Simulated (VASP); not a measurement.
**HCl in VASP 6.6.1, single-point calculation**

INCAR

```
IBRION = -1
NSW = 0
ISIF = 2
ENCUT = 520
GGA = PE
LCHARG = .FALSE.
SIGMA = 0.02
LREAL = .FALSE.
ISMEAR = -1
LASPH = .TRUE.
LWAVE = .FALSE.
EDIFF = 1E-7
NELMIN = 8
NBANDS = 11
NELM = 120
PREC = Medium
```

KPOINTS

```
KPOINTS created by Atomic Simulation Environment
0
Gamma
10 10 10
0 0 0
```

POSCAR

```
H  Cl
 1.0000000000000000
     0.0000000000000000    3.4610167782999999    3.4019501317000000
     1.5541321423000001    0.0000000000000000    3.4019501317000000
     1.5541321423000001    3.4610167782999999    0.0000000000000000
 H   Cl
   1   1
Cartesian
  0.0000000000000000  0.0000000000000000  0.0000000000000000
  1.5541321422999999  3.4610167782999994  3.4019501316999996
```

The recommended PBE PAW datasets give the neutral cell 8 valence electrons.

Command

```
mpirun -np 1 vasp_std
```

Problem. How does this run end, and what does it give?

Solution. It converged. Results: gap between bands v and c on the k mesh 2.39 eV; least direct gap on the k mesh 2.72 eV; pressure -0.1 GPa. Band v is the last that the valence electrons fill when counted band by band, and c is the next.

OSZICAR

```
N       E                     dE             d eps       ncg     rms          rms(c)
DAV:   1     0.291412802846E+02    0.29141E+02   -0.31502E+03  3778   0.565E+02
DAV:   2    -0.394953258046E+01   -0.33091E+02   -0.31848E+02  4683   0.113E+02
DAV:   3    -0.560220291215E+01   -0.16527E+01   -0.16507E+01  4690   0.267E+01
DAV:   4    -0.561373952818E+01   -0.11537E-01   -0.11535E-01  4648   0.259E+00
DAV:   5    -0.561386294209E+01   -0.12341E-03   -0.12341E-03  4972   0.252E-01    0.445E+00
DAV:   6    -0.556098968959E+01    0.52873E-01   -0.13263E-01  4336   0.161E+00    0.294E+00
DAV:   7    -0.556176842496E+01   -0.77874E-03   -0.65386E-02  4465   0.128E+00    0.936E-01
DAV:   8    -0.556303190268E+01   -0.12635E-02   -0.60806E-03  4464   0.435E-01    0.785E-02
DAV:   9    -0.556308333343E+01   -0.51431E-04   -0.12891E-04  4731   0.766E-02    0.288E-02
DAV:  10    -0.556311743690E+01   -0.34103E-04   -0.36027E-05  4371   0.411E-02    0.609E-03
DAV:  11    -0.556311751327E+01   -0.76369E-07   -0.99537E-07  5264   0.670E-03
   1 F= -.55631175E+01 E0= -.55631175E+01  d E =-.181367E-12
```

On sound settings PBE gives a gap of 2.39 eV on its mesh and a pressure of -0.1 GPa for the intended cell.

Timing: the VASP run behind this (2 atoms in its input) needed 29 s of wall time on one MPI rank of Intel Xeon Platinum 8488C. The host was shared with other jobs, which can slow a run.
